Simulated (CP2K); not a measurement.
Runs of CP2K 2026.2 on BePd. It takes space group Pm-3m (No. 221, cubic). Conventional cell: a = 2.813 Å, b = 2.813 Å, c = 2.813 Å, α = 90.00°, β = 90.00°, γ = 90.00°. Around Pd (site symmetry m-3m) lie 8 Be at 2.44 Å. Around Be (site symmetry m-3m) lie 8 Pd at 2.44 Å. 

```tsv
task	level	potentials or basis	k mesh	smearing	EPS_DEFAULT	k points reduced by the point group	NGRIDS	points a segment of the path (NPOINTS)	bands added on the path	gap on the mesh (eV)	pressure (GPa)	V0 of scaled cells (Å³/atom)	B0 (GPa)
band structure	LDA	GTH_POTENTIALS Pd GTH-PADE-q18, Be GTH-PADE-q4; TZVP-MOLOPT-PBE-GTH basis	9 × 9 × 9	fermi-dirac 0.1 eV	1.0E-9	yes	5	6	2	none	-9.0	-	-
equation of state	r2SCAN	POTENTIAL_UZH Pd GTH-SCAN-q18, Be GTH-SCAN-q4; TZVP-MOLOPT-SCAN-GTH basis	9 × 9 × 9	fermi-dirac 0.05 eV	1.0E-10	yes	4	-	-	-	-	11.49	179
single point	BLYP	GTH_POTENTIALS Pd GTH-BLYP-q18, Be GTH-BLYP-q4; DZVP-MOLOPT-SR-GTH basis	7 × 7 × 7	fermi-dirac 0.0259 eV	1.0E-9	-	4	-	-	none	(b)	-	-
equation of state	LDA	GTH_POTENTIALS Pd GTH-PADE-q18, Be GTH-PADE-q4; TZVP-MOLOPT-PBE-GTH basis	9 × 9 × 9	fermi-dirac 0.0259 eV	1.0E-9	yes	4	-	-	-	-	(a)	213
band structure	r2SCAN	POTENTIAL_UZH Pd GTH-SCAN-q18, Be GTH-SCAN-q4; TZVP-MOLOPT-SCAN-GTH basis	9 × 9 × 9	fermi-dirac 0.1 eV	1.0E-9	yes	5	8	6	none	6.3	-	-
```

Alike in all rows: no spin polarisation; cell as given.

Question: Estimate the missing entries.

Answer: (a) 10.61; (b) 11.5.

Caveats: the basis of atomic orbitals isn't converged, which shifts pressures, moduli and gaps.

A k mesh can miss the band edges, and the runs leave out spin-orbit coupling on Pd.

A gap of «none» marks a metal or a gap under the smearing width.

Not every run made on this cell is shown here.

Wall-clock times with 2 atoms in the input: BLYP single point, 13 s; LDA band structure, 47 s; r2SCAN band structure, 77 s; LDA equation of state, 5.7 min; r2SCAN equation of state, 13 min. They ran on one thread of various AMD EPYC, Arm Neoverse and Intel Xeon processors. This isn't a like-for-like benchmark. The hosts were shared, so the times are rough.
